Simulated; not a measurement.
# CoO: the gap against volume

CoO, R-3m, a = 3.021 Å, c = 7.285 Å. This is the compound's rock-salt structure, slightly distorted along a body diagonal. The program: r2SCAN, PAW, 500 eV, Γ-centred 12×12×12 mesh on 2 atoms, Gaussian smearing 0.02 eV; collinear spin, largest moment 2.6 μB. Shape and atoms are relaxed at each volume; x = ln(V/V0) with V0 = 9.596 Å³/atom. The gap is read at the mesh points alone.

```tsv
x	gap y (eV)
-0.0619	0.120
-0.0305	0.280
0.0000	0.425
0.0296	?
0.0583	0.675
```

**Question.** Fit a straight line to the other rows, give the volume deformation potential of the gap and its pressure coefficient, and predict the missing gap. B0 = 199.2 GPa.

**Answer.** Means x = -0.008525, y = 0.37500; Σ(Δx)² = 0.007870, ΣΔxΔy = 0.03617; the slope is their ratio. y = 0.4142 + 4.596 x. The slope is the deformation potential a = dE_g/d ln V = 4.60 eV, and dE_g/dP = −a/B0 = -23.1 meV/GPa. At x = 0.0296 the fit asked for gives 0.550 eV. The run gave 0.556 eV, so the fit is 0.006 eV too low, within the rms miss on the fitted rows (0.009 eV).

The state reached may not be the lowest one. The cell holds one magnetic atom, so it can only be ferromagnetic; an antiferromagnetic order may lie lower. The gap lies between magnetic d or f levels as this functional and this order place them; the measured one can be wider, narrower or absent.

Wall times with 2 atoms in the input, where recorded: r2SCAN cell relaxation, 62 s; r2SCAN fixed-volume relaxation (4 runs), 66 to 70 s each. They ran on one thread of Intel Xeon Platinum 8259CL (Skylake/Cascade Lake). This isn't a like-for-like benchmark. The hosts were shared with other jobs. The program was a development build.
